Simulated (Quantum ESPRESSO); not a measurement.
# Grüneisen parameters and expansion of LiH (Fm-3m), part 2 of 8

Which modes of LiH drive its thermal expansion?

Experimental results on record:
- heat capacity C_P per formula unit 28.1 J/mol/K and bulk modulus 33.7 GPa near room temperature (given in “High-Throughput Prediction of Finite-Temperature Properties using the Quasi-Harmonic Approximation”, 2016, arXiv:1603.06924)

Quantum ESPRESSO 7.5; DFT LDA, scalar-relativistic, plane waves, GBRV ultrasoft pseudopotentials.

So far. Step 2 (A first coarse run): The start is under -4.0 GPa at this level and looks like an insulator or semiconductor on this mesh.

The database entry behind the starting cell differs from later determinations by our own check (the deuteride, about 0.2 % short), so it need not match the best structure at ambient conditions.

## (3) Relaxation

The vibrations must be taken about the equilibrium of this functional, not about the starting cell, so the structure is relaxed.

The input, relax.in:

```
 &control
    calculation='vc-relax',
    prefix='x',
    outdir='./tmp',
    pseudo_dir='./pseudo',
    tprnfor=.true.,
    tstress=.true.,
    forc_conv_thr=2.0d-05,
    etot_conv_thr=1.0d-07,
    nstep=40,
 /
 &system
    ibrav=0,
    nat=2,
    ntyp=2,
    ecutwfc=45.0,
    ecutrho=270.0,
    occupations='fixed',
    nbnd=4,
 /
 &electrons
    conv_thr=1.0d-11,
    mixing_beta=0.7,
    electron_maxstep=100,
 /
 &ions
 /
 &cell
    press_conv_thr=0.1,
 /
ATOMIC_SPECIES
 Li      6.9400  Li.upf
 H       1.0080  H.upf
CELL_PARAMETERS angstrom
     0.000000000    2.036750000    2.036750000
     2.036750000    0.000000000    2.036750000
     2.036750000    2.036750000    0.000000000
ATOMIC_POSITIONS crystal
 Li     0.000000000   0.000000000   0.000000000
 H      0.500000000   0.500000000   0.500000000
K_POINTS automatic
 6 6 6 0 0 0
```

The run is started by

```console
OMP_NUM_THREADS=1 mpirun -n 8 pw.x -nk 8 -in relax.in > relax.out
```

The program printed:

```text
[banner, memory and clock lines left out]
Program PWSCF v.7.5

     Message from routine setup:
     using ibrav=0 with symmetry is DISCOURAGED, use correct ibrav instead

     G-vector sticks info

     bravais-lattice index     =            0
     lattice parameter (alat)  =       5.4432  a.u.
     unit-cell volume          =     114.0354 (a.u.)^3
     number of atoms/cell      =            2
     number of atomic types    =            2
     number of electrons       =         4.00
     number of Kohn-Sham states=            4
     kinetic-energy cutoff     =      45.0000  Ry
     charge density cutoff     =     270.0000  Ry
     scf convergence threshold =      1.0E-11
     mixing beta               =       0.7000
     number of iterations used =            8  plain     mixing
     energy convergence thresh.=      1.0E-07
     force convergence thresh. =      2.0E-05
     press convergence thresh. =      1.0E-01
     Exchange-correlation=  SLA  PZ   NOGX NOGC
                           (   1   1   0   0   0   0   0)
     nstep                     =           40

     celldm(1)=   5.443166  celldm(2)=   0.000000  celldm(3)=   0.000000
     celldm(4)=   0.000000  celldm(5)=   0.000000  celldm(6)=   0.000000

     crystal axes: (cart. coord. in units of alat)
               a(1) = (   0.000000   0.707107   0.707107 )
               a(2) = (   0.707107   0.000000   0.707107 )
               a(3) = (   0.707107   0.707107   0.000000 )

     reciprocal axes: (cart. coord. in units 2 pi/alat)
               b(1) = ( -0.707107  0.707107  0.707107 )
               b(2) = (  0.707107 -0.707107  0.707107 )
               b(3) = (  0.707107  0.707107 -0.707107 )

     PseudoPot. # 1 for Li read from file:
     ./pseudo/Li.upf
     Pseudo is Ultrasoft, Zval =  3.0
     Using radial grid of  751 points,  5 beta functions with:
                l(1) =   0
                l(2) =   0
                l(3) =   0
                l(4) =   1
                l(5) =   1
     Q(r) pseudized with 10 coefficients,  rinner =    1.150   1.150   1.150

     PseudoPot. # 2 for H  read from file:
     ./pseudo/H.upf
     Pseudo is Ultrasoft, Zval =  1.0
     Using radial grid of  615 points,  2 beta functions with:
                l(1) =   0
                l(2) =   0
     Q(r) pseudized with  8 coefficients,  rinner =    0.700

     atomic species   valence    mass     pseudopotential
     Li                3.00     6.94000     Li( 1.00)
     H                 1.00     1.00800     H ( 1.00)

     48 Sym. Ops., with inversion, found

   Cartesian axes

     site n.     atom                  positions (alat units)
         1        Li     tau(   1) = (   0.0000000   0.0000000   0.0000000  )
         2        H      tau(   2) = (   0.7071068   0.7071068   0.7071068  )

     number of k points=    16
                       cart. coord. in units 2pi/alat
        k(    1) = (   0.0000000   0.0000000   0.0000000), wk =   0.0092593
        k(    2) = (   0.1178511   0.1178511  -0.1178511), wk =   0.0740741
        k(    3) = (   0.2357023   0.2357023  -0.2357023), wk =   0.0740741
        k(    4) = (  -0.3535534  -0.3535534   0.3535534), wk =   0.0370370
        k(    5) = (   0.2357023   0.0000000  -0.0000000), wk =   0.0555556
        k(    6) = (   0.3535534   0.1178511  -0.1178511), wk =   0.2222222
        k(    7) = (  -0.2357023  -0.4714045   0.4714045), wk =   0.2222222
        k(    8) = (  -0.1178511  -0.3535534   0.3535534), wk =   0.2222222
        k(    9) = (   0.0000000  -0.2357023   0.2357023), wk =   0.1111111
        k(   10) = (   0.4714045   0.0000000  -0.0000000), wk =   0.0555556
        k(   11) = (  -0.1178511  -0.5892557   0.5892557), wk =   0.2222222
        k(   12) = (  -0.0000000  -0.4714045   0.4714045), wk =   0.1111111
        k(   13) = (  -0.7071068   0.0000000   0.0000000), wk =   0.0277778
        k(   14) = (  -0.2357023  -0.4714045   0.7071068), wk =   0.2222222
        k(   15) = (  -0.1178511  -0.3535534   0.5892557), wk =   0.2222222
        k(   16) = (  -0.7071068   0.2357023   0.0000000), wk =   0.1111111

     Dense  grid:     8609 G-vectors     FFT dimensions: (  30,  30,  30)

     Smooth grid:     4645 G-vectors     FFT dimensions: (  24,  24,  24)

     Initial potential from superposition of free atoms

     starting charge       3.5492, renormalised to       4.0000
     Starting wfcs are    6 randomized atomic wfcs

     per-process dynamical memory:    11.6 Mb

     Self-consistent Calculation

     iteration #  1     ecut=    45.00 Ry     beta= 0.70
     Davidson diagonalization with overlap
     ethr =  1.00E-02,  avg # of iterations =  2.8

     total energy              =     -15.49372890 Ry
     estimated scf accuracy    <       0.14950239 Ry

     iteration #  2     ecut=    45.00 Ry     beta= 0.70
     Davidson diagonalization with overlap
     ethr =  3.74E-03,  avg # of iterations =  1.1

     total energy              =     -15.50942129 Ry
     estimated scf accuracy    <       0.00381530 Ry

     iteration #  3     ecut=    45.00 Ry     beta= 0.70
     Davidson diagonalization with overlap
     ethr =  9.54E-05,  avg # of iterations =  2.2

     total energy              =     -15.51144342 Ry
     estimated scf accuracy    <       0.00008698 Ry

     iteration #  4     ecut=    45.00 Ry     beta= 0.70
     Davidson diagonalization with overlap
     ethr =  2.17E-06,  avg # of iterations =  3.6

     total energy              =     -15.51147652 Ry
     estimated scf accuracy    <       0.00000157 Ry

     iteration #  5     ecut=    45.00 Ry     beta= 0.70
     Davidson diagonalization with overlap
     ethr =  3.94E-08,  avg # of iterations =  2.8

     total energy              =     -15.51147737 Ry
     estimated scf accuracy    <       0.00000004 Ry

     iteration #  6     ecut=    45.00 Ry     beta= 0.70
     Davidson diagonalization with overlap
     ethr =  1.11E-09,  avg # of iterations =  2.1

     total energy              =     -15.51147739 Ry
     estimated scf accuracy    <          1.2E-09 Ry

     iteration #  7     ecut=    45.00 Ry     beta= 0.70
     Davidson diagonalization with overlap
     ethr =  2.95E-11,  avg # of iterations =  2.4

     total energy              =     -15.51147739 Ry
     estimated scf accuracy    <          5.4E-10 Ry

     iteration #  8     ecut=    45.00 Ry     beta= 0.70
     Davidson diagonalization with overlap
     ethr =  1.34E-11,  avg # of iterations =  1.1

     total energy              =     -15.51147739 Ry
     estimated scf accuracy    <          1.4E-11 Ry

     iteration #  9     ecut=    45.00 Ry     beta= 0.70
     Davidson diagonalization with overlap
[...]
number of electrons       =         4.00
     number of Kohn-Sham states=            4
     kinetic-energy cutoff     =      45.0000  Ry
     charge density cutoff     =     270.0000  Ry
     scf convergence threshold =      1.0E-13
     mixing beta               =       0.7000
     number of iterations used =            8  plain     mixing
     press convergence thresh. =      1.0E-01
     Exchange-correlation=  SLA  PZ   NOGX NOGC
                           (   1   1   0   0   0   0   0)

     celldm(1)=   5.443166  celldm(2)=   0.000000  celldm(3)=   0.000000
     celldm(4)=   0.000000  celldm(5)=   0.000000  celldm(6)=   0.000000

     crystal axes: (cart. coord. in units of alat)
               a(1) = (   0.000000   0.679117   0.679117 )
               a(2) = (   0.679117   0.000000   0.679117 )
               a(3) = (   0.679117   0.679117   0.000000 )

     reciprocal axes: (cart. coord. in units 2 pi/alat)
               b(1) = ( -0.736250  0.736250  0.736250 )
               b(2) = (  0.736250 -0.736250  0.736250 )
               b(3) = (  0.736250  0.736250 -0.736250 )

     PseudoPot. # 1 for Li read from file:
     ./pseudo/Li.upf
     Pseudo is Ultrasoft, Zval =  3.0
     Using radial grid of  751 points,  5 beta functions with:
                l(1) =   0
                l(2) =   0
                l(3) =   0
                l(4) =   1
                l(5) =   1
     Q(r) pseudized with 10 coefficients,  rinner =    1.150   1.150   1.150

     PseudoPot. # 2 for H  read from file:
     ./pseudo/H.upf
     Pseudo is Ultrasoft, Zval =  1.0
     Using radial grid of  615 points,  2 beta functions with:
                l(1) =   0
                l(2) =   0
     Q(r) pseudized with  8 coefficients,  rinner =    0.700

     atomic species   valence    mass     pseudopotential
     Li                3.00     6.94000     Li( 1.00)
     H                 1.00     1.00800     H ( 1.00)

     48 Sym. Ops., with inversion, found

   Cartesian axes

     site n.     atom                  positions (alat units)
         1        Li     tau(   1) = (   0.0000000   0.0000000  -0.0000000  )
         2        H      tau(   2) = (   0.6791168   0.6791168   0.6791168  )

     number of k points=    16
                       cart. coord. in units 2pi/alat
[...]
k(    9) = (  -0.0000000  -0.2454168   0.2454168), wk =   0.1111111
        k(   10) = (   0.4908336   0.0000000  -0.0000000), wk =   0.0555556
        k(   11) = (  -0.1227084  -0.6135420   0.6135420), wk =   0.2222222
        k(   12) = (  -0.0000000  -0.4908336   0.4908336), wk =   0.1111111
        k(   13) = (  -0.7362504  -0.0000000   0.0000000), wk =   0.0277778
        k(   14) = (  -0.2454168  -0.4908336   0.7362504), wk =   0.2222222
        k(   15) = (  -0.1227084  -0.3681252   0.6135420), wk =   0.2222222
        k(   16) = (  -0.7362504   0.2454168   0.0000000), wk =   0.1111111

     Dense  grid:     7631 G-vectors     FFT dimensions: (  27,  27,  27)

     Smooth grid:     4111 G-vectors     FFT dimensions: (  24,  24,  24)

     Initial potential from superposition of free atoms

     starting charge       3.5492, renormalised to       4.0000
     Starting wfcs are    6 randomized atomic wfcs

     per-process dynamical memory:    11.7 Mb

     Self-consistent Calculation

[...]
total energy              =     -15.51110012 Ry
[...]
iteration #  3     ecut=    45.00 Ry     beta= 0.70
     Davidson diagonalization with overlap
     ethr =  8.95E-05,  avg # of iterations =  2.1

     total energy              =     -15.51337957 Ry
     estimated scf accuracy    <       0.00010204 Ry

     iteration #  4     ecut=    45.00 Ry     beta= 0.70
     Davidson diagonalization with overlap
     ethr =  2.55E-06,  avg # of iterations =  2.8

     total energy              =     -15.51340845 Ry
     estimated scf accuracy    <       0.00000227 Ry

     iteration #  5     ecut=    45.00 Ry     beta= 0.70
     Davidson diagonalization with overlap
     ethr =  5.67E-08,  avg # of iterations =  2.6

     total energy              =     -15.51340936 Ry
     estimated scf accuracy    <       0.00000009 Ry

     iteration #  6     ecut=    45.00 Ry     beta= 0.70
     Davidson diagonalization with overlap
     ethr =  2.29E-09,  avg # of iterations =  1.9

     total energy              =     -15.51340939 Ry
     estimated scf accuracy    <          9.2E-09 Ry

     iteration #  7     ecut=    45.00 Ry     beta= 0.70
     Davidson diagonalization with overlap
     ethr =  2.29E-10,  avg # of iterations =  1.7

     total energy              =     -15.51340939 Ry
     estimated scf accuracy    <          2.1E-10 Ry

     iteration #  8     ecut=    45.00 Ry     beta= 0.70
     Davidson diagonalization with overlap
     ethr =  5.13E-12,  avg # of iterations =  2.6

     total energy              =     -15.51340939 Ry
     estimated scf accuracy    <          1.4E-12 Ry

     iteration #  9     ecut=    45.00 Ry     beta= 0.70
     Davidson diagonalization with overlap
     ethr =  1.00E-13,  avg # of iterations =  2.8

     total energy              =     -15.51340939 Ry
     estimated scf accuracy    <          1.4E-12 Ry

     iteration # 10     ecut=    45.00 Ry     beta= 0.70
     Davidson diagonalization with overlap
     ethr =  1.00E-13,  avg # of iterations =  1.0

     End of self-consistent calculation

          k = 0.0000 0.0000 0.0000 (   531 PWs)   bands (ev):

[...]
k = 0.1227 0.1227-0.1227 (   525 PWs)   bands (ev):

[...]
k = 0.2454 0.2454-0.2454 (   516 PWs)   bands (ev):

[...]
k = 0.2454 0.0000-0.0000 (   516 PWs)   bands (ev):

[...]
k = 0.3681 0.1227-0.1227 (   517 PWs)   bands (ev):

[...]
k =-0.2454-0.4908 0.4908 (   516 PWs)   bands (ev):

[...]
k =-0.1227-0.3681 0.3681 (   513 PWs)   bands (ev):

[...]
k =-0.0000-0.2454 0.2454 (   521 PWs)   bands (ev):

   -42.3309  -3.5135  11.9966  12.1577

          k = 0.4908 0.0000-0.0000 (   512 PWs)   bands (ev):

   -42.3033  -1.9691   8.4213  12.8001

          k =-0.1227-0.6135 0.6135 (   513 PWs)   bands (ev):

   -42.2865  -0.2662   5.5079   9.7845

          k =-0.0000-0.4908 0.4908 (   510 PWs)   bands (ev):

   -42.2861  -0.2728   5.6940   8.3138

          k =-0.7363-0.0000 0.0000 (   524 PWs)   bands (ev):

   -42.2813   1.0177   3.5552  11.7585

          k =-0.2454-0.4908 0.7363 (   512 PWs)   bands (ev):

   -42.2973  -1.5372   8.2240   8.8564

          k =-0.1227-0.3681 0.6135 (   510 PWs)   bands (ev):

   -42.2861  -0.2844   5.9286   7.9615

          k =-0.7363 0.2454 0.0000 (   506 PWs)   bands (ev):

   -42.2809   0.7892   4.6251   7.7922

     highest occupied, lowest unoccupied level (ev):     1.0177    3.5552

!    total energy              =     -15.51340939 Ry
     estimated scf accuracy    <          5.5E-14 Ry

     The total energy is the sum of the following terms:
     one-electron contribution =      -7.67480928 Ry
     hartree contribution      =       3.20099821 Ry
     xc contribution           =      -3.95365562 Ry
     ewald contribution        =      -7.08594270 Ry

     convergence has been achieved in  10 iterations

     Forces acting on atoms (cartesian axes, Ry/au):

     atom    1 type  1   force =     0.00000000    0.00000000    0.00000000
     atom    2 type  2   force =     0.00000000    0.00000000   -0.00000000

     Total force =     0.000000     Total SCF correction =     0.000000

     Computing stress (Cartesian axis) and pressure

          total   stress  (Ry/bohr**3)                   (kbar)     P=       -0.03
  -0.00000021  -0.00000000   0.00000000           -0.03       -0.00        0.00
  -0.00000000  -0.00000021   0.00000000           -0.00       -0.03        0.00
   0.00000000   0.00000000  -0.00000021            0.00        0.00       -0.03

     XML data file, charge density, pseudopotentials, collected wavefunctions
```

It took 1.6 s on 8 MPI ranks of Arm Neoverse V2, shared host; 12 s of CPU time.

Step by step:

```tsv
step	energy less that of the first step (eV)	largest force (eV/Å)	volume (Å³)
1	0.0000	0.0000	16.90
2	-0.0080	0.0000	16.55
3	-0.0175	0.0000	16.05
4	-0.0254	0.0000	15.31
5	-0.0264	0.0000	14.94
6	-0.0264	0.0000	14.97
7	-0.0264	0.0000	14.97
8	-0.0263	0.0000	14.97
```

```tsv
conventional cell, symmetrised	before	after	change
a (Å)	4.074	3.912	-4.0 %
b (Å)	4.074	3.912	-4.0 %
c (Å)	4.074	3.912	-4.0 %
volume (Å³/atom)	8.45	7.48	-11.4 %
```

Final coordinates:

```
CELL_PARAMETERS angstrom
0.00000 1.95613 1.95613
1.95613 0.00000 1.95613
1.95613 1.95613 0.00000
ATOMIC_POSITIONS crystal
Li 0.00000 0.00000 0.00000
H 0.50000 0.50000 0.50000
```

A gap read on the k-mesh alone can miss the band edges.

This step gave:

* volume per atom: 7.485 Å³
* pressure: -0.003000 GPa
* gap on the k-mesh: 2.538 eV

After the last step pw.x solved the final cell once more on a basis chosen for it, which moves the energy without moving the atoms.

(Continued in part 3 of 8.)

[Logs are printed without paths, hosts, clocks, repeated set-up lines and the standing remarks that a program may print on its own settings, such as how far it seeks lower states.]

[Hosts, paths, dates, database ids (printed as entryN), source tags and the programs' standing remarks are cut or masked in the printed files.]

[A step with changed settings may run another functional than the one named; its input shows which.]

[Of the runs on displaced cells, only some may be shown.]
